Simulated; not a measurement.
# Ionic part of the dielectric constant of CsH at 42 GPa, mode by mode

Level of theory: DFT PBEsol, scalar-relativistic, plane waves, PAW. Cutoff 420 eV, 8×8×8 k-points (Γ-centred), fixed occupations. No spin polarisation. Phonons by linear response, acoustic sum rule imposed.

Symmetry: Pm-3m, No. 221, cubic system. The conventional cell has a = 3.026 Å, b = 3.026 Å, c = 3.026 Å, α = 90.00°, β = 90.00°, γ = 90.00°. Cs (site symmetry m-3m) has 8 H at 2.62 Å as nearest neighbours. H (site symmetry m-3m) is surrounded by 8 Cs at 2.62 Å.

Spin–orbit coupling is left out, which matters for heavy elements. Other phases may be more stable at this pressure. The run warned that the force constants aren't converged on this k mesh, so the frequencies and all that is formed from them are rough. The bands were filled as in an insulator; under compression the gap may have closed between mesh points.

The primitive cell has V = 27.70 Å³ and ε∞,xx = 6.649. Each polar mode adds Δε = (4.92064×10⁷/V)·S/ν² along x, with S its oscillator strength in e²/amu, ν in cm⁻¹ and V in Å³.

Problem. From these modes, find each Δε and ε0,xx.
```csv
ν (cm⁻¹),S_xx (e²/amu)
950.0,1.505
```

Solution.
```tsv
ν (cm⁻¹)	Δε
950.0	2.96
```

The sum is 2.962, so ε0,xx = 9.61; the run's tensor has 9.61.

Problem. Where do the longitudinal modes lie for a wave vector along x?

Solution. At 1142 cm⁻¹. The Lyddane–Sachs–Teller product Π(ν_LO/ν_TO)² = 1.45 matches ε0/ε∞ = 1.45.

This CsCl-type form isn't the usual stable structure of the compound at low pressure.

Time and hardware: the PBEsol phonon run behind this needed 16 s of wall time on one thread (processor not recorded). The program was a development build.
